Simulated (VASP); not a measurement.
PtSeS, 3 atoms in the cell. The structure is trigonal, space group P3m1 (No. 156). Conventional cell: a = 3.591 Å, b = 3.591 Å, c = 6.557 Å, α = 90.00°, β = 90.00°, γ = 120.00°. Pt (site symmetry 3m) is surrounded by 3 S at 2.42 Å and 3 Se at 2.49 Å. Around Se (site symmetry 3m) lie 3 Pt at 2.49 Å. Around S (site symmetry 3m) lie 3 Pt at 2.42 Å. The cell comes from a database or a generator and needn't be the stable form of this composition. The cell isn't the ideal one: biaxial strain in the a-b plane, c and atoms relaxed: -2.0 %.

- Program: VASP 6.6.1
- Task: single point
- Functional: PBE
- Potentials or basis: VASP PAW PBE potentials, release 64 (Pt, Se, S)
- Cutoff: 520 eV
- k mesh: 9 × 9 × 4
- Occupations: gaussian, width 0.02 eV
- Spin: no spin polarisation
- Dipole correction: no
- Further INCAR settings: ALGO = Normal; EDIFF = 1e-07; NBANDS = 18

Potentials or basis: VASP PAW PBE potentials, release 64 (Pt, Se, S).

The run is started by

```bash
$ cat potpaw_PBE.64/Pt/POTCAR potpaw_PBE.64/Se/POTCAR potpaw_PBE.64/S/POTCAR > POTCAR
$ mpirun -np 1 vasp_std > vasp.out
```

Hardware: 1 thread of Intel(R) Xeon(R) Platinum 8488C (Sapphire Rapids) (shared host).

**Question.** How long does it take, and how much memory?

**Answer.** It took 38 s on 1 thread of Intel(R) Xeon(R) Platinum 8488C (Sapphire Rapids), on a shared host, peak memory 0.23 GiB. Counts: scf iterations 16, k points 43.
